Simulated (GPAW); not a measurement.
Runs of GPAW 26.7.0 on SiO2. It takes space group R32 (No. 155, trigonal). The conventional cell has a = 7.951 Å, b = 7.951 Å, c = 7.850 Å, α = 90.00°, β = 90.00°, γ = 120.00°. Around Si (site symmetry 2) lie 4 O at 1.61 to 1.62 Å. Around O (site symmetry 2) lie 2 Si at 1.61 Å. O (site symmetry 2) has 2 Si at 1.62 Å as nearest neighbours. The cell comes from a database or a generator and needn't be the stable form of this composition.

```csv
task,level,potentials or basis,cell,k mesh,cutoff (eV),smearing,maxiter,optimizer,fmax,max steps,convergence,gap on the mesh (eV),pressure (GPa),relaxed volume (Å³/atom),largest force (eV/Å)
single point,PBE,"GPAW PAW data sets (gpaw-data 1.2.1), pw",as given,4 × 4 × 4,800,fermi-dirac 0.05 eV,150,-,-,-,-,5.76,6.8,-,0.72
relaxation of cell and atoms,PBE+D3(op),"GPAW PAW data sets (gpaw-data 1.2.1), pw",relaxed,3 × 3 × 3,800,fermi-dirac 0.05 eV,150,BFGS,0.02 eV/Å,60,density=1e-05 forces=0.0001,5.49,0.0,16.33,-
single point,revPBE,"the program's PAW data sets (release 1.2.1) made for this functional, pw",as given,4 × 4 × 4,800,fermi-dirac 0.05 eV,150,-,-,-,-,5.95,(b),-,0.86
relaxation of cell and atoms,PBE+D3M(BJ),"GPAW PAW data sets (gpaw-data 1.2.1), pw",relaxed,3 × 3 × 3,800,fermi-dirac 0.05 eV,150,BFGS,0.02 eV/Å,60,density=1e-05 forces=0.0001,5.51,-0.1,16.16,0.01
single point,LDA,"the program's PAW data sets (release 1.2.1) made for this functional, pw",as given,4 × 4 × 4,800,fermi-dirac 0.05 eV,150,-,-,-,-,5.59,1.5,-,0.24
single point,TB-mBJ,"GPAW PAW data sets for LDA (gpaw-data 1.2.1), pw",as given,4 × 4 × 4,800,fermi-dirac 0.05 eV,150,-,-,-,-,9.25,-,-,-
relaxation of cell and atoms,PBE+D3(BJ),"GPAW PAW data sets (gpaw-data 1.2.1), pw",relaxed,3 × 3 × 3,800,fermi-dirac 0.05 eV,150,BFGS,0.02 eV/Å,60,density=1e-05 forces=0.0001,5.50,0.0,(a),-
single point,PBE,"GPAW PAW data sets (gpaw-data 1.2.1), pw",as given,4 × 4 × 4,600,fermi-dirac 0.05 eV,120,-,-,-,default,5.75,3.0,-,0.73
single point,PBEsol,"PAW data sets generated in the run's folder for this functional, pw",as given,4 × 4 × 4,800,fermi-dirac 0.05 eV,150,-,-,-,-,5.78,4.8,-,0.56
relaxation of cell and atoms,PBE,"GPAW PAW data sets (gpaw-data 1.2.1), pw",relaxed,3 × 3 × 3,800,fermi-dirac 0.05 eV,150,BFGS,0.02 eV/Å,60,density=1e-05 forces=0.0001,5.48,0.0,16.59,0.02
relaxation of cell and atoms,PBE+D3,"GPAW PAW data sets (gpaw-data 1.2.1), pw",relaxed,3 × 3 × 3,800,fermi-dirac 0.05 eV,150,BFGS,0.02 eV/Å,60,density=1e-05 forces=0.0001,5.49,0.0,16.31,-
```

Alike in all rows: no spin polarisation.

**Question.** Fill in the values left out.

**Answer.** (a) 16.26; (b) 8.7.

Caveats: the real-space grid changes only in steps as the cell moves (some runs); a model potential gives levels but no total energy (some runs); the PAW data sets were made with another functional, which shifts forces and pressure a little (some runs); the cutoff is short for stress and forces, so pressures can be off by a GPa or more (some runs).

A k mesh can miss the band edges.

Run times: 11 timed runs behind this (inputs of 9 atoms) took 71 s to 12 min of wall time each (median 7.9 min), on one thread of various Arm Neoverse and Intel Xeon processors. Among them: LDA single point, 72 s; PBE single point (2 runs), 71 to 73 s each; PBEsol single point, 75 s; PBE+D3(BJ) cell relaxation, 8 min; TB-mBJ single point, 8.8 min; PBE cell relaxation, 12 min. This isn't a like-for-like benchmark. The hosts were shared, so the times are rough.
